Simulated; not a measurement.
**Formation energy of MgBr2**

Level of theory: DFT, PBEsol, scalar-relativistic, no spin polarisation; plane waves to 420 eV with PAW datasets, 10×10×6 k-mesh, Gaussian smearing of 0.05 eV. The datasets are the program's generated set soft_2.

The chain of runs began from a cell as deposited in COD, expanded in volume. Of that entry: the entry's cell lengths or inner coordinates differ somewhat from later room-temperature determinations.

It takes space group P-3m1 (No. 164, trigonal). The conventional cell has a = 3.819 Å, b = 3.819 Å, c = 6.601 Å, α = 90.00°, β = 90.00°, γ = 120.00°. Mg (site symmetry -3m) is surrounded by 6 Br at 2.67 Å. Br (site symmetry 3m) has 3 Mg at 2.67 Å as nearest neighbours. (Shells end 15 % past the nearest neighbour.)

The elements were computed in their standard states with the same datasets, cutoff and functional. Total energies depend on the potentials used, so only differences within one code and one set of settings carry meaning.

Energy of the relaxed cell (3 atoms, smearing extrapolated to zero): -7389.520 eV. Elements, in eV/atom: Mg -1912.049, Br -2736.473.

**Question.** What is the formation energy?

**Answer.** [-7389.520 − (1 × -1912.049 + 2 × -2736.473)] / 3 = -1.51 eV/atom, or -146 kJ per mole of atoms.

The value is for 0 K, without zero-point energy. Uncorrected semilocal values for oxides, chalcogenides and halides often miss by tenths of an eV an atom. A negative value shows stability against the elements alone, not against other compounds or structures.

Formal charges Mg²⁺, Br⁻ balance and leave closed shells on every ion, so a band insulator is expected, and the gap is 4.42 eV.

Kohn–Sham gaps of semilocal functionals lie under measured ones, often by a third or more. The structure is built of weakly bound layers, and this functional has no dispersion term, so their spacing and all that hangs on it (volume, the soft elastic constants, low modes, dielectric constants) are poorly given. The relaxed cell is 6 % larger in volume than the cell of this structure in the Crystallography Open Database (26.23 Å³/atom, 1963).

Run time: the PBEsol single point behind this (3 atoms in its input) needed 14 s on 4 threads of AMD EPYC (Zen 3), with a peak memory of 0.52 GiB. Command: `dft run input.yaml --threads 4 --pin off --max-ram 4096MiB --backend cpu --events-out ev --progress --plain --runs-dir out`. The host was shared, so the time is rough. The program was a development build.
